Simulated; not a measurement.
Crystal: CaIrO3.

```
CELL_PARAMETERS angstrom
1.57330 -4.93450 0.00000
1.57330 4.93450 0.00000
0.00000 0.00000 7.30190
ATOMIC_POSITIONS crystal
Ir 0.00000 0.00000 0.00000
Ir 0.00000 0.00000 0.50000
Ca 0.75020 0.24980 0.25000
Ca 0.24980 0.75020 0.75000
O 0.62760 0.37240 0.55050
O 0.37240 0.62760 0.05050
O 0.37240 0.62760 0.44950
O 0.62760 0.37240 0.94950
O 0.07560 0.92440 0.25000
O 0.92440 0.07560 0.75000
```

Base run:

- Program: an electronic-structure code
- Functional: LDA
- Potentials or basis: built-in PAW
- Cutoff: 420 eV
- Density cutoff: 1680 eV
- k mesh: 9 × 9 × 4
- Occupations: fermi-dirac, width 0.05 eV
- Spin: no spin polarisation

Its results: band gap on the k mesh none (metal or under the smearing width); pressure -10.0 GPa; largest force 0.487 eV/Å.

**Question.** After a change of settings the same cell gave: band gap on the k mesh none (metal or under the smearing width); pressure -4.0 GPa; largest force 0.314 eV/Å. Which change was it?
A. functional from LDA to r2SCAN; cutoff from 420 eV to 500 eV; density cutoff from 1680 eV to 2000 eV; k mesh from 9 × 9 × 4 to 7 × 7 × 3
B. functional from LDA to PBEsol
C. functional from LDA to r2SCAN; cutoff from 420 eV to 500 eV; density cutoff from 1680 eV to 2000 eV
D. k mesh from 9 × 9 × 4 to 7 × 7 × 3

**Answer.** B.

PBEsol binds less tightly than LDA, so the same cell stands under more pressure.

Caveats: the PAW data sets come from PBE, with cores solved anew for the run's functional, which leaves a small shift of forces and pressure; the density of states is complete only up to the lowest level of the last band computed.

Not every run made on this cell is shown here.

Timing: 8 timed runs behind this (inputs of 10 atoms) took 21 s to 4 min of wall time each (median 34 s), on 2 to 4 threads of various AMD EPYC and Arm Neoverse processors, plus one NVIDIA H100 GPU for 2 of the runs. Among them: LDA band structure, 21 s on 4 threads; PBEsol band structure, 32 s on 4 threads; r2SCAN band structure, 34 s on 4 threads. This isn't a like-for-like benchmark. The hosts were shared, and the program was a development build.
